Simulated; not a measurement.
**ScCuS$_{2}$ single point**

The input, for the program (plane waves, PAW):

```yaml
crystal:
  lattice:
    - [1.869687, 3.238391, 0.0]
    - [-1.869687, 3.238391, 0.0]
    - [0.0, 0.0, 6.107923]
  atoms:
    - { symbol: S, position: [0.3333, 0.3334, 0.776] }
    - { symbol: S, position: [0.6667, 0.6666, 0.2542] }
    - { symbol: Cu, position: [0.3333, 0.3334, 0.4126] }
    - { symbol: Sc, position: [0.0, 0.0, 0.0] }
  symmetry: { tolerance: 0.0003 }
kpoints:
  mp_grid: { grid: [8, 8, 4], shift: [0, 0, 0] }
  band_path:
    path:
      - [0.0, 0.0, 0.0]
      - [0.49999995, 0.50000002, 0.0]
      - [0.3333333, 0.66666674, 0.0]
      - [0.0, 0.0, 0.0]
      - [0.0, 0.0, 0.5]
      - [0.49999995, 0.50000002, 0.5]
      - [0.3333333, 0.66666674, 0.5]
      - [0.0, 0.0, 0.5]
      - [0.49999995, 0.50000002, 0.5]
      - [0.49999995, 0.50000002, 0.0]
      - [0.3333333, 0.66666674, 0.5]
    npoints: 6
magnetization:
  spin_polarized: false
scf:
  occupations: { method: fermi_dirac, width: 0.0191 }
  lower_state_search: "off"
  max_iter: 200
hamiltonian:
  pseudopotentials: { kind: paw }
  xc: r2scan
basis:
  ecutwfc: 500
  fft_grid_basis: typed
output:
  forces: true
  stress: true
  eigenvalues: true
  bader: true
  populations: true
  elf: true
  write_potential: true
  volumetric_format: npy
  dos:
    e_range: [-12, 8]
    de: 0.05
    projected: { site_lists: { Cu: [Cu], S: [S], Sc: [Sc] } }
checkpoint:
  read: saved_state
```

The saved state is an earlier solution for the same cell, perhaps on another mesh. 

Excerpt of what it printed:

```
Warning: the atoms were moved onto the symmetric positions of the space group found under crystal.symmetry.tolerance 3.0e-4 (fractional; no operation is sought that the atoms, as they stand in a round, miss by more than twice it, and no atom is moved by as much as it), and the run uses the moved positions.
Pseudopotentials: kind: paw
Pseudopotential: S, paw, valence charge 6, recommended cutoff 500 eV (meta_gga), S.paw
Pseudopotential: Cu, paw, valence charge 19, recommended cutoff 500 eV (meta_gga), Cu.paw
Pseudopotential: Sc, paw, valence charge 11, recommended cutoff 500 eV (meta_gga), Sc.paw
Functional definition: r2SCAN
  exchange = r2scan_x(k0 = k0, k1 = k1, a1 = a1)
  correlation = r2scan_c
Crystal: 4 atoms, lattice volume = 73.964 Å³
Basis set: ecut = 500 eV, 1847 PW (Γ), exchange–correlation on 120×120×180 points (64 copies of the dense FFT grid, shifted against one another)
Bands: 26, of which v1, the nominal top of the filled ones, is band 21 counted from 1 (20 counted from 0)
Symmetry: 6 space group operations
Space group: P3m1 (ITA 156), of the structure as read, at distance tolerance 1.3e-3 Å
k-points: 35 of 256 (time reversal used)
Initial density: read from a saved state, or passed on in memory by an earlier SCF of this step, an earlier step, the calling program or the single point that the run made first
Functional: x = r2scan, c = r2scan; τ floored in thin density (d = 2e-4 eV/Å³)
SCF iter   1: F=-10589.4284 eV  Δρ=8.32e-4  dr2=2.94e-4  dr2_τ=4.99e-4
SCF iter   2: F=-10589.4285 eV  Δρ=5.49e-4  dr2=1.30e-4  dr2_τ=1.91e-5
SCF iter   3: F=-10589.4285 eV  Δρ=3.65e-4  dr2=6.67e-5  dr2_τ=7.83e-6
SCF iter   4: F=-10589.4286 eV  Δρ=9.30e-5  dr2=6.91e-6  dr2_τ=1.77e-7
SCF iter   5: F=-10589.4286 eV  Δρ=3.63e-5  dr2=1.10e-6  dr2_τ=1.14e-7
SCF iter   6: F=-10589.4286 eV  Δρ=1.23e-5  dr2=9.04e-8  dr2_τ=4.35e-9
Free energy (F): -10589.4286 eV
Harris-Foulkes:  -10589.4286 eV  (|F-HF|=1.88e-8)
Internal energy: -10589.4286 eV  (E = F + TS)
E sigma→0 (E₀):  -10589.4286 eV
Fermi energy:    9.4411 eV
--- Per-component energies (eV) ---
  E_band       = -685.7250
  E_kinetic    = 776.7618
  E_local      = -6948.5348  (includes V_loc(G=0)·N_el)
  E_nonlocal   = 540.3699
  E_hartree    = 3006.1083
  E_xc         = -368.8981
  E_vxc        = -456.6026  (∫ρ·V_xc dr)
  E_paw        = -3868.5870  (= ΣΔE_a)
  E_vpaw       = -636.7083  (= ΣTr[D̂ρ^β])
  E_aug_tail   = 0.0002  (compensation charges beyond the density's cutoff)
  E_vtau       = 26.7509  (kinetic-family band-sum trace: ∫τ·v_τ [+ j·A + Jᵃ·Aᵃ] dr)
  E_ewald      = -3725.8896
  E_core_change = -0.7591  (= ΣΔE_core)
  E_smearing   =  0.0000  (= −TS)
--- Forces (eV/Å), atoms counted from 1 ---
  atom   1  S      0.0000     0.0000     0.2380
  atom   2  S      0.0000     0.0000     0.1308
  atom   3  Cu     0.0000     0.0000    -0.3400
  atom   4  Sc     0.0000     0.0000    -0.0288
--- Stress (GPa, compression-positive) ---
       -1.5475       0.0000       0.0000
        0.0000      -1.5475       0.0000
        0.0000       0.0000      -1.7391
  P = ⅓ Tr σ = -1.6114 GPa (-16.114 kbar)
--- Löwdin populations: 4 sites ---
  site symbol       q [e]
     0      S      6.5858
     1      S      6.6933
     2     Cu     18.3483
     3     Sc     10.1384
  spilling = 0.0056 (of n_electrons = 42.0000)
--- Bader charges: 4 sites ---
  site symbol  charge [e]  shift [e]
     0      S     -1.1869     0.0004
     1      S     -1.2223     0.0009
     2     Cu      0.5623     0.0001
     3     Sc      1.8470     0.0005
```

Origin: a database entry at a rescaled volume.

Cost: the run behind this (4 atoms in its input) took 69 s of wall time on one thread (processor not recorded). The program was a development build.
